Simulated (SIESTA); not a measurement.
Set up this calculation in SIESTA 5.4.2, as an ASE script.

```yaml
Task: single point
Functional: BLYP
Potentials_or_basis: PseudoDojo 0.4 standard (PBE files)
Basis: DZP (energy shift 0.003 Ry; two zetas on semicore shells)
Grid_cutoff: 800 Ry
Energy_shift: 0.003 Ry
k_mesh: 4 × 4 × 4
Occupations: fermi-dirac, width 0.05 eV
Spin: no spin polarisation
```

The structure of ZrO2 lies in POSCAR:

```
ZrO2
1.0
    5.1487000000      0.0000000000      0.0000000000
    0.0000000000      5.2023000000      0.0000000000
   -0.8477618041      0.0000000000      5.2551587544
Zr O
4 8
Direct
    0.2762000000      0.4603000000      0.7090000000
    0.7238000000      0.9603000000      0.7910000000
    0.7238000000      0.5397000000      0.2910000000
    0.2762000000      0.0397000000      0.2090000000
    0.0694000000      0.1685000000      0.8463000000
    0.9306000000      0.6685000000      0.6537000000
    0.9306000000      0.8315000000      0.1537000000
    0.0694000000      0.3315000000      0.3463000000
    0.4490000000      0.7441000000      0.9792000000
    0.5510000000      0.2441000000      0.5208000000
    0.5510000000      0.2559000000      0.0208000000
    0.4490000000      0.7559000000      0.4792000000
```

These files were run (other wordings do the same):

run.py

```python
from ase.io import read
from ase.calculators.siesta import Siesta
from ase.units import Ry, GPa

atoms = read("POSCAR")

fdf = {
    'SCFMustConverge': False,
    'OccupationFunction': 'FD',
    'ElectronicTemperature': '0.05 eV',
    'MaxSCFIterations': '120',
    'SCF.Mixer.Method': 'Pulay',
    'SCF.Mixer.Weight': '0.25',
    'SCF.Mixer.History': '8',
    'SCF.DM.Tolerance': '5.0e-05',
    'SCF.H.Tolerance': '1.0e-03 eV',
    'WriteForces': 'true',
    'Charge.Mulliken': 'end',
    'PAO.Basis': ['Zr.1 5', 'n=4 0 2', '  3.504 0.000', 'n=5 0 2', '  8.933 0.000', 'n=4 1 2', '  4.065 0.000', 'n=5 1 1', '  8.933', 'n=4 2 2', '  7.370 0.000'],
}
calc = Siesta(
    label="ZrO2",
    command="siesta < PREFIX.fdf > PREFIX.out",
    pseudo_path="pseudos",
    pseudo_qualifier="",
    xc=('GGA', 'BLYP'),
    basis_set="DZP",
    mesh_cutoff=800 * Ry,
    energy_shift=0.003 * Ry,
    kpts=[4, 4, 4],
    spin="non-polarized",
    fdf_arguments=fdf,
)
atoms.calc = calc

print(f"energy = {atoms.get_potential_energy():.6f} eV")
free = atoms.get_potential_energy(force_consistent=True)
print(f"free energy = {free:.6f} eV")
print("forces (eV/A):")
print(atoms.get_forces(apply_constraint=False).round(6))
print("stress (GPa, Voigt order, tension positive):", (atoms.get_stress() / GPa).round(4))
```

Potentials or basis: PseudoDojo 0.4 standard (PBE files), DZP (energy shift 0.003 Ry; two zetas on semicore shells).

Launch:

```sh
$ python run.py
```

Results of the run:

```json
{
 "Pressure": "17.6 GPa",
 "Largest force": "0.369 eV/Å",
 "Band gap on the k mesh": "3.51 eV, indirect (least direct gap 3.59 eV)"
}
```

Caveat: the potentials were made for another functional, which shifts forces and pressure; the basis of atomic orbitals isn't converged, which shifts pressures, moduli and gaps.

Wall time 3.2 min on 1 thread of Intel(R) Xeon(R) 6975P-C (Granite Rapids) (shared host), peak memory 0.85 GiB.
